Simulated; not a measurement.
Structures of Cs₂P₃: which is lowest?

Plane-wave DFT with scalar-relativistic PAW potentials, cutoff 420 eV, Γ-centred meshes chosen by cell and gap, Gaussian smearing with energies taken to zero width. Every cell was relaxed (cell and atoms) in a run of its own, within the symmetry of its start. Functional: PBE.

Relaxed structures (starts from databases or built by putting these elements on another compound's sites):
A. R32, 5 atoms in the computed cell, a = 7.819 Å, c = 12.523 Å; sites (symmetry × multiplicity) Cs 3. × 6, P .2 × 9; start: built
B. Fmmm, 10 atoms in the computed cell, a = 9.576 Å, b = 10.154 Å, c = 15.323 Å; sites (symmetry × multiplicity) Cs 222 × 8 + m2m × 8, P .m. × 16 + mm2 × 8; start: database

Problem. Rank them by energy. Could pressure change the order?

Solution.
| structure | group | E − E(lowest) (meV/atom) | V (Å³/atom) | gap on mesh (eV) |
| --- | --- | --- | --- | --- |
| B | Fmmm | 0.0 | 37.25 | 0.84 |
| A | R32 | 236 | 44.21 | 0.00 |

B is lowest, 236 meV/atom under A. The lowest is also the densest of these, so pressure wouldn't bring one of the others in at first order. Other structures may lie lower than all of these, and vibrations aren't counted.

Spin-orbit coupling is left out, which matters for the bands of heavy elements.

Of two timed runs behind this (PBE cell relaxation; inputs of 5 to 10 atoms), the shorter needed 2.5 min of wall time and the longer 3.8 min, on one thread of Arm Neoverse V1 or Intel Xeon Platinum 8488C (Sapphire Rapids). The hosts were shared with other jobs. The program was a development build.
